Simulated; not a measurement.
## GdTaO₄

Method: PBE+U (U_eff = 6 eV on Gd 4f), scalar-relativistic; collinear spin; PAW, 420 eV, 4×4×4 k-mesh, Gaussian smearing of 0.05 eV. The datasets are the program's generated set soft_2.

```
CELL_PARAMETERS angstrom
5.16772 0.00000 0.60686
0.00000 5.58853 0.00000
0.00095 0.00000 5.39445
ATOMIC_POSITIONS crystal
Gd 0.50000 0.23324 0.25000
Gd 0.50000 0.76676 0.75000
Ta 0.00000 0.68950 0.25000
Ta 0.00000 0.31050 0.75000
O 0.22767 0.56528 0.49530
O 0.77233 0.56528 0.00470
O 0.77233 0.43472 0.50470
O 0.22767 0.43472 0.99530
O 0.24746 0.90892 0.10537
O 0.75254 0.90892 0.39463
O 0.75254 0.09108 0.89463
O 0.24746 0.09108 0.60537
```

The chain of runs began from a cell as deposited in COD, expanded in volume. The relaxed cell keeps the space group but stands far from the database's in volume, proportions or bond lengths, so the results may not describe the measured structure. The database's entry of this formula in the relaxed cell's space group, P2/c, has axes of 5.168 × 5.356 × 5.506 Å and 12.61 Å³/atom (1981), the relaxed one 5.203 × 5.394 × 5.589 Å and 12.98.

Magnetic state: ferromagnetic, site spin moments Gd 6.87 μB.

The geometry was relaxed with PBE+U and stays fixed; the gap of the first row includes a band path, the others are on their meshes. A negative pressure means that the level wants a smaller cell.

| level | k-mesh | gap (eV) | P (GPa) | largest spin moment (μB) | f electrons (Löwdin) |
| --- | --- | --- | --- | --- | --- |
| PBE+U (U_eff = 6 eV on Gd 4f) | 4×4×4 | 4.07 | 0.0 | 6.87 | 7.05 |

(1) Give the gap, the largest spin moment and the pressure for PBE+U (U_eff = 6 eV on Gd 4f) with spin–orbit coupling, moments started along [001] (4×4×4).

(2) And under PBE+U (U_eff = 3 eV on Gd 4f) (4×4×4): gap, the largest spin moment, pressure?

(3) And under PBE+U (U_eff = 2 eV on Gd 4f) (4×4×4): gap, the largest spin moment, pressure?

Answers:

(1) Gap 4.04 eV, pressure -0.2 GPa, largest spin moment 6.66 μB.

(2) Gap 4.07 eV, pressure -0.2 GPa, largest spin moment 6.85 μB.

(3) Gap 3.96 eV, pressure -0.3 GPa, largest spin moment 6.84 μB.

**Reading the ladder.**

From U = 2 to 6 eV on Gd the pressure goes from -0.3 to 0.0 GPa, the gap on the mesh from 3.96 eV to 4.07 eV, and the largest spin moment goes from 6.84 to 6.87 μB.

Spin–orbit coupling leaves the gap on the mesh nearly as it is, so the states at the edges carry little orbital momentum on heavy atoms, or both edges shift alike.

Site moments are integrated over atomic spheres, and over Gaussian weights of 0.5 Å with spin–orbit coupling, which catches less, so rows with and without it don't compare exactly; the coupling itself also lowers spin moments.

The run wasn't fully tested for a lower electronic state.

Pressures are a third of the stress tensor's trace.

Run times: 4 of the runs behind this (inputs of 12 atoms) needed 16 to 85 s of wall time each, on 4 threads of Arm Neoverse V2. Launch command: `dft run input.yaml --threads 4 --pin off --max-ram 8192MiB --backend cpu --events-out ev --progress --plain --runs-dir out`. The hosts were shared, and the program was a development build.
